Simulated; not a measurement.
Crystal: HgS.

```
CELL_PARAMETERS angstrom
0.00000 2.92585 2.92585
2.92585 0.00000 2.92585
2.92585 2.92585 0.00000
ATOMIC_POSITIONS crystal
Hg 0.00000 0.00000 0.00000
S 0.75000 0.75000 0.75000
```

Measurements of this composition are mostly on another form, of space group No. 152.

Below is the output of the program for this cell. Logs are shortened: lines on timing, memory, paths and dates and some standing lists are left out, and cuts for length are marked.

```text
Warning: RAYON_NUM_THREADS=2 ignored (pool sized by the plan → 2); use --threads N
Engine: dft, x86_64-unknown-linux-gnu
Pseudopotentials: kind: paw
Pseudopotential: Hg, paw, valence charge 20, recommended cutoff 420 eV (normal), Hg.paw
Pseudopotential: S, paw, valence charge 6, recommended cutoff 420 eV (normal), S.paw
Functional definition: SPW92
  exchange = slater_x
  correlation = pw_c
Crystal: 2 atoms, lattice volume = 50.094 Å³
Basis set: ecut = 420 eV, 941 PW (Γ)
Bands: 17, of which v1, the nominal top of the filled ones, is band 13 counted from 1 (12 counted from 0)
Symmetry: 24 space group operations
Space group: F-43m (ITA 216), of the structure as read, at distance tolerance 3.7e-5 Å
k-points: 29 of 512 (time reversal used)
Non-local potential: Hg, projectors of the file, l = 0: 3, l = 1: 2, l = 2: 2, l = 3: 1
Non-local potential: S, projectors of the file, l = 0: 2, l = 1: 2, l = 2: 2
PAW form: soft (Blöchl's): semilocal exchange-correlation on the pseudo side does not see the compensation charge
PAW frozen core: Hg, regenerated for the run's functional, and the local potential with it (the file was generated under x = pbe(κ = 0.804, μ = 0.2195149727645171), c = pbe(β = 0.06672455060314922))
PAW frozen core: S, regenerated for the run's functional, and the local potential with it (the file was generated under x = pbe(κ = 0.804, μ = 0.2195149727645171), c = pbe(β = 0.06672455060314922))
PAW one-centre angular grid: Hg, 590 points (default); XC on 64 Gauss nodes
PAW one-centre angular grid: S, 110 points (default); XC on 64 Gauss nodes
Initial density: superposition of atomic densities (neutral atoms: chi_scale 0, normalization atom), corrected by the library's trained network
Initial wavefunctions: pseudopotential atomic-orbital guess
Functional: x = slater, c = lda
SCF iter   1: F=—  HF=-14392.307959 eV  |F-HF|=—  |Δ(HF+E_count)|=         —  Δρ=6.55e-3  dr2=2.50e-2  ethr=1.77e-3  ⟨swp⟩=5.7  Hψ=2470  notcnv=0
preconditioner: auto → none  [insulator: Δε(μ)=0.634 eV  Ē_g=11.315 eV  σ=0.050 eV  W_gap=0.75  n_scr=14 (ndim 8)  ℏωp=22.3 eV  f_vac=0.120  D(μ)=0.06/eV (n_scr^D=0)  ε∞_Penn≈4.9]
SCF iter   2: F=—  HF=-14392.300910 eV  |F-HF|=—  |Δ(HF+E_count)|=   7.05e-3  Δρ=2.55e-3  dr2=1.74e-3  ethr=9.60e-5  ⟨swp⟩=2.6  Hψ=999  notcnv=0
SCF iter   3: F=—  HF=-14392.300438 eV  |F-HF|=—  |Δ(HF+E_count)|=   4.71e-4  Δρ=1.18e-3  dr2=3.88e-4  ethr=6.67e-6  ⟨swp⟩=2.0  Hψ=755  notcnv=0
SCF iter   4: F=—  HF=-14392.300349 eV  |F-HF|=—  |Δ(HF+E_count)|=   8.99e-5  Δρ=3.33e-4  dr2=4.59e-5  ethr=1.49e-6  ⟨swp⟩=2.3  Hψ=731  notcnv=0
SCF iter   5: F=—  HF=-14392.300343 eV  |F-HF|=—  |Δ(HF+E_count)|=   5.20e-6  Δρ=2.78e-5  dr2=2.13e-7  ethr=1.77e-7  ⟨swp⟩=2.0  Hψ=723  notcnv=0
[... 39 lines left out ...]
Internal energy: -14392.303935 eV  (E = F + TS)
E sigma→0 (E₀):  -14392.304233 eV
Entropy (-TS):   -0.000595 eV (-0.297 meV/atom)
Fermi energy:    8.436811 eV
--- Per-component energies (eV) ---
  E_band       = -495.817923
  E_kinetic    = 710.404302
  E_local      = -3406.015740  (includes V_loc(G=0)·N_el)
  E_nonlocal   = 110.279929
  E_hartree    = 1444.940964
  E_xc         = -314.622666
  E_vxc        = -348.993745  (∫ρ·V_xc dr)
  E_paw        = -10223.375916  (= ΣΔE_a)
  E_vpaw       = -451.375487  (= ΣTr[D̂ρ^β])
  E_aug_tail   = 0.000881  (compensation charges beyond the density's cutoff)
  E_ewald      = -2714.644980
  E_core_change = 0.729290  (= ΣΔE_core)
  E_smearing   = -0.000595  (= −TS)
  E_closure    = 0.000000  (closes the sum)
  Σ components = -14392.304530   (vs F -14392.304530, Δ=0.00e0)
--- Forces (eV/Å), atoms counted from 1 ---
  atom   1  Hg    -0.00000000    -0.00000000     0.00000000
  atom   2  S      0.00000000     0.00000000    -0.00000000
  max |Σ_I F_I| component: 3.08e-17 eV/Å
--- Stress (GPa, compression-positive) ---
       -0.002239      -0.000000       0.000000
        0.000000      -0.002239       0.000000
       -0.000000       0.000000      -0.002239
  P = ⅓ Tr σ = -0.0022 GPa (-0.022 kbar)
--- Band table (eV; the first three rows and the last of 29) ---
  k-point 0: bands = ["-106.1442", "-54.4626", "-54.4626", "-54.4626", "-5.0601", "1.1077", "1.1077", "1.1077", "2.0660", "2.0660", "7.7411", "8.3825", "8.3825", "8.3825", "14.1905", "14.1905", "14.1905"]
  k-point 1: bands = ["-106.1442", "-54.4627", "-54.4626", "-54.4626", "-4.9777", "1.1282", "1.1465", "1.1465", "2.0627", "2.0627", "6.7796", "8.2213", "8.2213", "9.0707", "13.7720", "14.4050", "14.4050"]
  k-point 2: bands = ["-106.1442", "-54.4631", "-54.4627", "-54.4627", "-4.7728", "1.2321", "1.2321", "1.2671", "2.0715", "2.0715", "5.3182", "7.8511", "7.8511", "9.6375", "13.7421", "14.7931", "14.7931"]
  k-point 28: bands = ["-106.1442", "-54.4634", "-54.4632", "-54.4630", "-4.2730", "1.4497", "1.6175", "1.9067", "1.9978", "2.8948", "3.0225", "5.3742", "5.9335", "12.1640", "13.4756", "14.9398", "15.9603"]
--- Relaxed structure (3 steps of the walk, 3 accepted, 1 SCFs on fresh bases) ---
  F+E_penalty+E_count = -14392.30453032 eV   max|allowed force component| = 3.296e-17 eV/Å   (the final SCF, on the basis selected at the relaxed cell)
  cell:  # Å, volume = 49.0874 Å³
    - [-1.0190744065791178e-33, 2.9061177494702273, 2.9061177494702273]
    - [2.9061177494702273, 3.872482745000648e-33, 2.9061177494702273]
    - [2.9061177494702273, 2.9061177494702273, 3.057223219737353e-33]
  atoms:
    - { symbol: Hg, position: [1.19924248250269e-33, -1.1608447815191847e-33, -1.2088419077485665e-33] }
    - { symbol: S, position: [0.75, 0.75, 0.75] }
```

Question: Write the input and the command behind it.

Answer: Relaxation of cell and atoms with LDA, no spin polarisation. The files as run (others can give the same):

input.yaml
```yaml
crystal:
  lattice:
    - [0.0, 2.92585, 2.92585]
    - [2.92585, 0.0, 2.92585]
    - [2.92585, 2.92585, 0.0]
  atoms:
    - { symbol: Hg, position: [0.0, 0.0, 0.0] }
    - { symbol: S, position: [0.75, 0.75, 0.75] }
hamiltonian:
  xc: lda
  pseudopotentials: { kind: paw }
kpoints:
  mp_grid: { grid: [8, 8, 8] }
scf:
  occupations: { method: fermi_dirac, width: 0.05 }
output:
  forces: true
  stress: true
  write_density: true
  write_potential: true
  elf: true
  volumetric_format: npy
relax:
  f_tol: 0.01
  max_steps: 40
  cell: { stress_tol: 0.05 }
```

Potentials or basis: built-in PAW.
Run with:
```bash
$ dft run input.yaml --threads 2 --pin off --max-ram 5632MiB --backend cpu --events-out ev --progress --plain --runs-dir out
```

Caveat: the plane-wave basis is chosen anew once the cell has moved, so the energies of steps on either side of that aren't comparable; the PAW data sets come from PBE, with cores solved anew for the run's functional, which leaves a small shift of forces and pressure.

The LDA cell relaxation behind this (2 atoms in its input) needed 9.4 s on 2 threads of Intel Xeon at 2.5 GHz (Skylake/Cascade Lake), with a peak memory of 0.36 GiB. The host was shared, so the time is rough. The program was a development build.
